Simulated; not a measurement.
## Relaxing SrC6

Theory: DFT PBE, scalar-relativistic, plane waves, PAW. Cutoff 420 eV, Γ-centred k mesh, Gaussian smearing, no spin polarisation in the final step.

This is the end of a relaxation of cell and atoms.

```
Sr C
1.0
     4.33153    0.00000    0.00000
    -2.16577    3.75122    0.00000
     0.00000    0.00000    9.99791
Sr C
2 12
Direct
  0.33333 0.66667 0.25000
  0.66667 0.33333 0.75000
  0.33344 0.00000 0.00000
  0.66656 0.00000 0.00000
  0.00000 0.33344 0.00000
  0.66656 0.00000 0.50000
  0.00000 0.66656 0.00000
  0.33344 0.00000 0.50000
  0.66656 0.66656 0.00000
  0.00000 0.66656 0.50000
  0.33344 0.33344 0.00000
  0.00000 0.33344 0.50000
  0.33344 0.33344 0.50000
  0.66656 0.66656 0.50000
```

Formation energies are uncorrected and refer to the elements' standard structures at the same level.

(1) What space group does it have?

(2) What is its formation energy per atom?

(3) Is it a metal?

Answers

(1) P6_3/mmc (No. 194). Conventional cell: a = 4.332 Å, c = 9.998 Å. Around Sr lie 12 C at 2.89 Å; C has 3 C at 1.44 Å.

(2) -0.05 eV/atom.

(3) Yes, bands cross the Fermi level on the 12×12×4 mesh.

The final run used a 12×12×4 mesh on its 14-atom cell and 0.10 eV smearing. For metals, differences of a few meV/atom aren't resolved.

Cost: 2 runs of about 3.6 core-minutes in all, on Arm Neoverse V2 (shared hosts).